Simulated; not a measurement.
BN: from pressures at one cell to lattice constants

```
B N
1.0
     0.00000    1.80750    1.80750
     1.80750    0.00000    1.80750
     1.80750    1.80750    0.00000
B N
1 1
Direct
  0.00000 0.00000 0.00000
  0.75000 0.75000 0.75000
```

The cell is COD entry 9008834, as deposited and not checked against the literature; nothing was relaxed.

All-electron LAPW, scalar-relativistic.

Sampling and basis: a Γ-centred 13×13×13 k mesh, Fermi–Dirac smearing of 0.03 eV, basis error target 1 meV/atom, no spin polarisation.

With PBE, a Birch–Murnaghan fit over five volumes gives V0 = 5.95 Å³/atom, B0 = 371.9 GPa and B0′ = 3.68. At the listed cell (5.91 Å³/atom) the functionals give these pressures:

| functional | P (GPa) |
| --- | --- |
| PBE | 3.03 |
| LDA | -10.85 |
| PBEsol | -2.93 |
| r²SCAN | -1.67 |

Question: Taking the stiffness at this cell, B = B0 + B0′P = 383.0 GPa, to hold for all functionals, estimate each one's zero-pressure volume for this shape.

Answer: Murnaghan's form from the cell, V0 = V (1 − B0′P/B)^(−1/B0′), gives LDA 5.75, PBEsol 5.86, r²SCAN 5.88 Å³/atom, against 5.95 for PBE; in length, LDA -1.2 %, PBEsol -0.5 %, r²SCAN -0.4 % from PBE. Each functional's own stiffness differs, by 20 to 30 % at times, and the shifts of volume are uncertain by as much.

Question: A second PBEsol run at V/V(cell) = 1.04 gives -16.61 GPa. Use both PBEsol points to improve its estimate.

Answer: The mean modulus over that step is −ΔP/Δln V = 349 GPa. A Murnaghan curve with the same B0′ through both points has B0 = 385 GPa and V0 = 5.86 Å³/atom, which confirms the first estimate of 5.86.

Time and hardware: 13 timed runs behind this (inputs of 2 atoms) needed 8.2 to 13 s of wall time each (median 9.3 s), on one thread of AMD EPYC 7R43 (Zen 3) or Intel Xeon Platinum 8259CL (Skylake/Cascade Lake), where recorded. Launch command of the longest: `dft run input.yaml --threads 1 --pin off --max-ram 2048MiB --backend cpu --events-out ev --progress --plain --runs-dir out`. Some hosts were shared with other jobs. The program was a development build.
